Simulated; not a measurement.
# Mn3SnN (Pm-3m): further runs

One crystal, Mn3SnN, is run at these levels: PBE; tasks: single point.

All numbers are computed with an electronic-structure code; they aren't measurements. Logs are shortened: lines on timing, memory, paths and dates and some standing lists are left out, and cuts for length are marked.

## Step 1: The structure

It takes space group Pm-3m (No. 221, cubic). The conventional cell has a = 4.060 Å, b = 4.060 Å, c = 4.060 Å, α = 90.00°, β = 90.00°, γ = 90.00°. Around Sn (site symmetry m-3m) lie 12 Mn at 2.87 Å. Mn (site symmetry 4/mmm) has 2 N at 2.03 Å as nearest neighbours. N (site symmetry m-3m) is surrounded by 6 Mn at 2.03 Å.

## Step 2: Single point, PBE

input.yaml

```yaml
crystal:
  lattice:
    - [4.06, 0.0, 0.0]
    - [0.0, 4.06, 0.0]
    - [0.0, 0.0, 4.06]
  atoms:
    - { symbol: Sn, position: [0.0, 0.0, 0.0] }
    - { symbol: Mn, position: [0.5, 0.5, 0.0] }
    - { symbol: Mn, position: [0.5, 0.0, 0.5] }
    - { symbol: Mn, position: [0.0, 0.5, 0.5] }
    - { symbol: "N", position: [0.5, 0.5, 0.5] }
hamiltonian:
  xc: pbe
  pseudopotentials: { kind: paw }
kpoints:
  mp_grid: { grid: [7, 7, 7] }
scf:
  occupations: { method: fermi_dirac, width: 0.05 }
output:
  forces: true
  stress: true
  eigenvalues: true
  write_density: true
  write_potential: true
  elf: true
  volumetric_format: npy
```

Potentials or basis: built-in PAW.

The run is started by

```bash
$ dft run input.yaml --threads 2 --pin off --max-ram 5632MiB --backend cpu --events-out ev --progress --plain --runs-dir out
```

Log:

```text
Warning: RAYON_NUM_THREADS=2 ignored (pool sized by the plan → 2); use --threads N
Engine: dft, x86_64-unknown-linux-gnu
Pseudopotentials: kind: paw
Pseudopotential: Sn, paw, valence charge 14, recommended cutoff 420 eV (normal), Sn.paw
Pseudopotential: Mn, paw, valence charge 15, recommended cutoff 420 eV (normal), Mn.paw
Pseudopotential: N, paw, valence charge 5, recommended cutoff 420 eV (normal), N.paw
Functional definition: PBE
  parameter kappa = 0.804
  parameter beta = 0.06672455060314922
  exchange = pbe_x(kappa = kappa, mu = beta*pi^2/3)
  correlation = pbe_c(beta = beta)
Crystal: 5 atoms, lattice volume = 66.923 Å³
Basis set: ecut = 420 eV, 1357 PW (Γ), exchange–correlation on 60×60×60 points (8 copies of the dense FFT grid, shifted against one another)
Bands: 39, of which v1, the nominal top of the filled ones, is band 32 counted from 1 (31 counted from 0)
Symmetry: 48 space group operations
Space group: Pm-3m (ITA 221), of the structure as read, at distance tolerance 4.1e-5 Å
k-points: 20 of 343
Non-local potential: Sn, projectors of the file, l = 0: 2, l = 1: 2, l = 2: 2, l = 3: 2
Non-local potential: Mn, projectors of the file, l = 0: 3, l = 1: 2, l = 2: 3, l = 3: 1
Non-local potential: N, projectors of the file, l = 0: 2, l = 1: 2, l = 2: 1
PAW form: soft (Blöchl's): semilocal exchange-correlation on the pseudo side does not see the compensation charge
PAW one-centre angular grid: Sn, 590 points (default); XC on 64 Gauss nodes
PAW one-centre angular grid: Mn, 590 points (default); XC on 64 Gauss nodes
PAW one-centre angular grid: N, 110 points (default); XC on 64 Gauss nodes
Initial density: superposition of atomic densities (neutral atoms: chi_scale 0, normalization atom), corrected by the library's trained network
Initial wavefunctions: pseudopotential atomic-orbital guess
Functional: x = pbe(κ = 0.804, μ = 0.2195149727645171), c = pbe(β = 0.06672455060314922)
SCF iter   1: F=—  HF=-18104.208511 eV  |F-HF|=—  |Δ(HF+E_count)|=         —  Δρ=3.48e-3  dr2=1.87e-3  ethr=1.77e-3  ⟨swp⟩=6.0  Hψ=2799  notcnv=0
preconditioner: auto → Kerker (q_TF=auto, 2.708 Å⁻¹)  [metal: Δε(μ)=0.022 eV  Ē_g=9.400 eV  σ=0.050 eV  W_gap=0.11  n_scr=26 (ndim 8)  ℏωp=28.7 eV  f_vac=0.000  D(μ)=11.57/eV (n_scr^D=202)]
SCF iter   2: F=—  HF=-18104.208837 eV  |F-HF|=—  |Δ(HF+E_count)|=   3.27e-4  Δρ=1.39e-3  dr2=2.53e-4  ethr=2.93e-6  ⟨swp⟩=2.4  Hψ=1585  notcnv=0
SCF iter   3: F=—  HF=-18104.209177 eV  |F-HF|=—  |Δ(HF+E_count)|=   3.40e-4  Δρ=4.60e-4  dr2=2.91e-5  ethr=3.95e-7  ⟨swp⟩=2.0  Hψ=951  notcnv=0
SCF iter   4: F=—  HF=-18104.209225 eV  |F-HF|=—  |Δ(HF+E_count)|=   4.81e-5  Δρ=6.73e-5  dr2=1.27e-6  ethr=4.55e-8  ⟨swp⟩=2.0  Hψ=1068  notcnv=0
SCF iter   5: F=—  HF=-18104.209227 eV  |F-HF|=—  |Δ(HF+E_count)|=   1.31e-6  Δρ=2.59e-5  dr2=3.34e-7  ethr=1.99e-9  ⟨swp⟩=2.0  Hψ=1056  notcnv=0
SCF iter   6: F=-18104.209227 eV  HF=-18104.209227 eV  |F-HF|=7.95e-9  |Δ(HF+E_count)|=   2.61e-8  Δρ=5.75e-6  dr2=1.83e-8  ethr=1.56e-10  ⟨swp⟩=9.0  Hψ=5254  notcnv=0
SCF 1 converged in 6 iterations: F = -18104.209227 eV  dr2 = 1.83e-8
SCF converged after 6 iterations
Free energy (F): -18104.209227 eV
Harris-Foulkes:  -18104.209227 eV  (|F-HF|=7.95e-9)
Internal energy: -18104.116815 eV  (E = F + TS)
E sigma→0 (E₀):  -18104.163021 eV
Entropy (-TS):   -0.092412 eV (-18.482 meV/atom)
Fermi energy:    15.395099 eV
--- Per-component energies (eV) ---
  E_band       = -679.021644
  E_kinetic    = 1233.587382
  E_local      = -6528.453541  (includes V_loc(G=0)·N_el)
  E_nonlocal   = 737.958530
  E_hartree    = 2882.139702
  E_xc         = -780.627818
  E_vxc        = -605.617622  (∫ρ·V_xc dr)
  E_paw        = -8168.636760  (= ΣΔE_a)
  E_vpaw       = -1280.782681  (= ΣTr[D̂ρ^β])
  E_aug_tail   = 0.000063  (compensation charges beyond the density's cutoff)
  E_ewald      = -7480.084373
  E_smearing   = -0.092412  (= −TS)
  E_closure    = -0.000000  (closes the sum)
  Σ components = -18104.209227   (vs F -18104.209227, Δ=0.00e0)
--- Forces (eV/Å), atoms counted from 1 ---
  atom   1  Sn    -0.00000000     0.00000000     0.00000000
  atom   2  Mn     0.00000000    -0.00000000     0.00000000
  atom   3  Mn     0.00000000    -0.00000000     0.00000000
  atom   4  Mn     0.00000000    -0.00000000     0.00000000
  atom   5  N      0.00000000     0.00000000    -0.00000000
  max |Σ_I F_I| component: 3.24e-28 eV/Å
--- Stress (GPa, compression-positive) ---
      -25.525307       0.000000       0.000000
        0.000000     -25.525307       0.000000
        0.000000       0.000000     -25.525307
  P = ⅓ Tr σ = -25.5253 GPa (-255.253 kbar)
--- Band table (eV; the first three rows and the last of 20) ---
  k-point 0: bands = ["-63.7390", "-63.7135", "-63.7135", "-32.7429", "-32.7429", "-32.7429", "-32.3844", "-32.3844", "-32.3844", "-32.3769", "-32.3769", "-32.3769", "-5.9617", "-5.9617", "-5.9531", "-5.9531", "-5.9531", "-0.9714", "5.9961", "10.7731", "10.7731", "10.7731", "13.0527", "13.0527", "13.0527", "13.0603", "13.0603", "15.1218", "15.1218", "15.1218", "15.2556", "15.2556", "16.1734", "16.1734", "16.1734", "16.1987", "16.2984", "16.2984", "16.2984"]
  k-point 1: bands = ["-63.7379", "-63.7146", "-63.7134", "-32.7419", "-32.7419", "-32.7413", "-32.3867", "-32.3845", "-32.3845", "-32.3777", "-32.3777", "-32.3771", "-5.9607", "-5.9560", "-5.9532", "-5.9532", "-5.9529", "-0.8993", "6.0901", "10.3748", "10.7177", "10.7177", "12.8147", "13.0253", "13.0253", "13.0895", "13.1926", "14.8604", "14.9630", "14.9630", "15.0698", "15.2530", "16.1008", "16.1008", "16.1054", "16.1737", "16.3872", "16.8295", "16.8295"]
  k-point 2: bands = ["-63.7349", "-63.7176", "-63.7134", "-32.7395", "-32.7395", "-32.7377", "-32.3922", "-32.3852", "-32.3852", "-32.3795", "-32.3795", "-32.3777", "-5.9585", "-5.9533", "-5.9533", "-5.9523", "-5.9431", "-0.7284", "6.2927", "9.7819", "10.6029", "10.6029", "11.8144", "12.9179", "12.9179", "13.1796", "13.5487", "14.5661", "14.9115", "14.9115", "14.9454", "15.2326", "15.8482", "16.0005", "16.0005", "16.1742", "16.7513", "17.5181", "17.7860"]
  k-point 19: bands = ["-63.7227", "-63.7215", "-63.7215", "-32.8499", "-32.6755", "-32.6755", "-32.4362", "-32.4355", "-32.4355", "-32.3387", "-32.3387", "-32.3380", "-5.9667", "-5.9666", "-5.9666", "-5.9184", "-5.9184", "0.1736", "7.9872", "8.5698", "8.5698", "8.5790", "12.2535", "12.3916", "12.3916", "14.1242", "14.1242", "14.2155", "14.3597", "14.3597", "14.4542", "15.4459", "15.4459", "16.0920", "16.1128", "16.1128", "16.7892", "17.4409", "17.4409"]
```

Wall time 2.8 s (2 threads of Intel Xeon Platinum 8375C at 2.90GHz (Ice Lake), shared host); peak memory 0.43 GiB.

What came out:

```yaml
Free_energy: -18104.2092 eV
Pressure: -25.5 GPa
Band_gap_on_the_k_mesh: none (metal or under the smearing width)
```

Levels at points of the mesh, in eV from the Fermi level:
| k point | band 28 | band 29 | band 30 | band 31 | band 32 | band 33 | band 34 | band 35 | band 36 | band 37 |
| --- | --- | --- | --- | --- | --- | --- | --- | --- | --- | --- |
| (0.00, 0.00, 0.00) | -0.27 | -0.27 | -0.27 | -0.14 | -0.14 | 0.78 | 0.78 | 0.78 | 0.80 | 0.90 |

Caveat: the run has no spin polarisation. Spin polarisation is off, so any magnetic state and its effect on volume and gap are missing.

## Step 3: Single point, PBE, collinear spin, ferromagnetic start

input.yaml

```yaml
crystal:
  lattice:
    - [4.06, 0.0, 0.0]
    - [0.0, 4.06, 0.0]
    - [0.0, 0.0, 4.06]
  atoms:
    - { symbol: Sn, position: [0.0, 0.0, 0.0] }
    - { symbol: Mn, position: [0.5, 0.5, 0.0], spin: 4.0 }
    - { symbol: Mn, position: [0.5, 0.0, 0.5], spin: 4.0 }
    - { symbol: Mn, position: [0.0, 0.5, 0.5], spin: 4.0 }
    - { symbol: "N", position: [0.5, 0.5, 0.5] }
hamiltonian:
  xc: pbe
  pseudopotentials: { kind: paw }
magnetization:
  spin_polarized: true
kpoints:
  mp_grid: { grid: [7, 7, 7] }
scf:
  occupations: { method: fermi_dirac, width: 0.05 }
output:
  forces: true
  stress: true
  eigenvalues: true
```

Potentials or basis: built-in PAW.

The run is started by

```bash
$ dft run input.yaml --threads 2 --pin off --max-ram 5632MiB --backend cpu --events-out ev --progress --plain --runs-dir out
```

Log:

```text
Warning: RAYON_NUM_THREADS=2 ignored (pool sized by the plan → 2); use --threads N
[... 10 set-up lines as earlier in the session ...]
Crystal: 5 atoms, lattice volume = 66.923 Å³
Basis set: ecut = 420 eV, 1357 PW (Γ), exchange–correlation on 60×60×60 points (8 copies of the dense FFT grid, shifted against one another)
Bands: 46, of which v1, the nominal top of the filled ones, is band 32 counted from 1 (31 counted from 0)
[... 2 set-up lines as earlier in the session ...]
Magnetic group: BNS 221.92 (UNI 1594), of the structure as read, at distance tolerance 4.1e-5 Å
k-points: 20 of 343
[... 7 set-up lines as earlier in the session ...]
Initial density: superposition of atomic densities (chi_scale 0.1, normalization cell, long waves kept (reshape's long-wave potential 0.01 eV rms))
Starting moments: Σ|m| = 12 μB on 3 of 5 sites
[... 36 lines left out ...]
Spin contamination: 0.1772 ħ² per cell (⟨S²⟩ above its minimum at these occupations)
Per-site moments (μB) at R_I (Å): [(-0.11032231440770486, 1.1842270817921703), (2.520887199919695, 0.8373749999999999), (2.5208871999196956, 0.8373749999999999), (2.5208871999196973, 0.8373749999999999), (-0.05655125396167466, 0.8373749999999999)]
Free energy (F): -18104.928229 eV
Harris-Foulkes:  -18104.928229 eV  (|F-HF|=1.07e-9)
Internal energy: -18104.869137 eV  (E = F + TS)
E sigma→0 (E₀):  -18104.898683 eV
Entropy (-TS):   -0.059092 eV (-11.818 meV/atom)
Fermi energy:    15.851847 eV
--- Per-component energies (eV) ---
  E_band       = -666.164218
  E_kinetic    = 1233.775924
  E_local      = -6550.516770  (includes V_loc(G=0)·N_el)
  E_nonlocal   = 751.520317
  E_hartree    = 2898.211204
  E_xc         = -781.262388
  E_vxc        = -606.283922  (∫ρ·V_xc dr)
  E_paw        = -8176.513114  (= ΣΔE_a)
  E_vpaw       = -1291.083432  (= ΣTr[D̂ρ^β])
  E_aug_tail   = 0.000063  (compensation charges beyond the density's cutoff)
  E_ewald      = -7480.084373
  E_smearing   = -0.059092  (= −TS)
  E_closure    = -0.000000  (closes the sum)
  Σ components = -18104.928229   (vs F -18104.928229, Δ=0.00e0)
--- Forces (eV/Å), atoms counted from 1 ---
  atom   1  Sn    -0.00000000     0.00000000     0.00000000
  atom   2  Mn     0.00000000     0.00000000     0.00000000
  atom   3  Mn    -0.00000000    -0.00000000     0.00000000
  atom   4  Mn     0.00000000     0.00000000     0.00000000
  atom   5  N      0.00000000    -0.00000000     0.00000000
  max |Σ_I F_I| component: 8.68e-29 eV/Å
--- Stress (GPa, compression-positive) ---
       -5.532839       0.000000       0.000000
        0.000000      -5.532839       0.000000
        0.000000       0.000000      -5.532839
  P = ⅓ Tr σ = -5.5328 GPa (-55.328 kbar)
--- Band table (eV; the first three rows and the last of 40) ---
  k-point 0 ↑: bands = ["-64.8148", "-64.7901", "-64.7901", "-33.6331", "-33.6331", "-33.6331", "-33.5764", "-33.5764", "-33.5764", "-33.5027", "-33.5027", "-33.5027", "-5.7724", "-5.7724", "-5.7664", "-5.7664", "-5.7664", "-0.6483", "5.9673", "11.0200", "11.0200", "11.0200", "12.2395", "12.2395", "12.2395", "12.2554", "12.2554", "14.0145", "14.0145", "14.0145", "14.4974", "14.4974", "14.9951", "15.1367", "15.1367", "15.1367", "16.3974", "16.3974", "16.3974", "16.5842", "20.4389", "20.4389", "21.1958", "24.8537", "24.8537", "24.8537"]
  k-point 1 ↑: bands = ["-64.8137", "-64.7912", "-64.7901", "-33.6299", "-33.6299", "-33.6281", "-33.5773", "-33.5773", "-33.5766", "-33.5085", "-33.5051", "-33.5051", "-5.7714", "-5.7665", "-5.7664", "-5.7664", "-5.7661", "-0.5720", "6.0666", "10.5259", "10.9192", "10.9192", "12.1684", "12.2639", "12.2639", "12.2746", "12.3760", "13.9622", "13.9622", "13.9676", "14.2016", "14.4963", "14.9122", "15.1365", "15.1365", "15.1369", "16.1445", "16.7392", "16.7392", "16.8724", "20.4765", "20.9418", "22.0927", "24.1290", "24.2966", "24.2966"]
  k-point 2 ↑: bands = ["-64.8107", "-64.7941", "-64.7901", "-33.6215", "-33.6215", "-33.6144", "-33.5801", "-33.5801", "-33.5771", "-33.5238", "-33.5107", "-33.5107", "-5.7690", "-5.7664", "-5.7664", "-5.7655", "-5.7533", "-0.3903", "6.2864", "9.8182", "10.7336", "10.7336", "11.4829", "12.2380", "12.2380", "12.3611", "12.6986", "13.7215", "13.8544", "13.9566", "13.9566", "14.4731", "14.6943", "15.1374", "15.1471", "15.1471", "16.3578", "16.9532", "17.5033", "17.5033", "20.6050", "21.8157", "22.8899", "23.1382", "23.1382", "24.4885"]
  k-point 19 ↓: bands = ["-61.7330", "-61.7316", "-61.7316", "-30.9412", "-30.7483", "-30.7483", "-30.5045", "-30.5037", "-30.5037", "-30.3979", "-30.3979", "-30.3971", "-5.8080", "-5.8079", "-5.8079", "-5.7573", "-5.7573", "0.5498", "8.0917", "9.1161", "9.1316", "9.1316", "12.4742", "12.4849", "12.4849", "15.3643", "15.3643", "15.4124", "15.9181", "15.9181", "16.0324", "17.1093", "17.1093", "17.9046", "17.9046", "17.9254", "18.2226", "18.9885", "18.9885", "19.0087", "22.3141", "23.2620", "23.2620", "24.7454", "28.3232", "28.3232"]
```

Run time: 20 s. Hardware: 2 threads of Intel Xeon Platinum 8375C at 2.90GHz (Ice Lake), shared host; peak memory 0.7 GiB.

Results:

```yaml
Free_energy: -18104.9282 eV
Pressure: -5.5 GPa
Band_gap_on_the_k_mesh: none (metal or under the smearing width)
Net_moment: 8.39 μB per cell
Absolute_moment: 8.94 μB per cell
Site_moments: Sn -0.11; Mn +2.52; N -0.06 μB
```

Caveat: the magnetic or orbital state may not be the lowest; only a ferromagnetic start was run, and an antiferromagnetic order may lie lower in energy. With open d or f shells a metallic result of PBE can be an artefact of self-interaction; +U or a hybrid may open a gap.
